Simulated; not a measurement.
A (100) slab of ScAl (Pm-3m (No. 221)), 8 planes, outer planes Al (top) and Sc (bottom), with 8 atoms (Sc4Al4) in a surface cell of A = 11.185 Å², as cut from the bulk:

```yaml
crystal:
  lattice:
    - [3.34440, 0.00000, 0.00000]
    - [0.00000, 3.34440, 0.00000]
    - [0.00000, 0.00000, 26.70541]
  atoms:
    - { symbol: Sc, position: [0.50000, 0.50000, 0.28084] }
    - { symbol: Al, position: [0.00000, 0.00000, 0.34346] }
    - { symbol: Sc, position: [0.50000, 0.50000, 0.40608] }
    - { symbol: Al, position: [0.00000, 0.00000, 0.46869] }
    - { symbol: Sc, position: [0.50000, 0.50000, 0.53131] }
    - { symbol: Al, position: [0.00000, 0.00000, 0.59392] }
    - { symbol: Sc, position: [0.50000, 0.50000, 0.65654] }
    - { symbol: Al, position: [0.00000, 0.00000, 0.71916] }
```

Computed with DFT PBEsol, scalar-relativistic, plane waves, PAW. Cutoff 420 eV; k points 10×10×1 on the computed 8-atom cell (Γ-centred); Gaussian smearing, width 0.10 eV; no spin polarisation. The cell repeats along c with a dipole correction in the vacuum.

Against the same 8 atoms in the bulk, the slab as cut lies 2.361 eV higher and the relaxed slab 2.322 eV higher.

(1) Work out the surface energy before and after relaxation.

(2) What is the ideal work of this cut, per area?

Answers

(1) The slab has two faces, so γ = (E_slab − N·E_bulk)/(2A), the mean of both. As cut: 2.361/(2 × 11.185) = 0.1055 eV/Å², and 1 eV/Å² = 16.02 J/m², so γ = 1.69 J/m². Relaxed: 2.322/(2 × 11.185) = 0.1038 eV/Å² = 1.66 J/m². Relaxation recovers 1.7 % of the cost of cutting.

(2) Griffith's ideal work is 2γ: 3.38 J/m² if the new faces stay rigid, 3.33 J/m² if they relax. One thickness was run, 8 planes, so γ can still shift with it.

Wall time of the runs, where recorded: PBEsol cell relaxation (2 atoms), 5.8 s on 2 threads; PBEsol single point (2 runs, 2 to 8 atoms), 1.6 to 14 s each on one thread; PBEsol relaxation (8 atoms), 53 s on one thread. They ran on various AMD EPYC, Arm Neoverse and Intel Xeon processors. Launch command of the longest: `dft run input.yaml --threads 1 --pin off --max-ram 2560MiB --backend cpu --events-out ev --progress --plain --runs-dir out`. The times give a sense of scale, and aren't a controlled comparison. The hosts were shared, and the program was a development build.
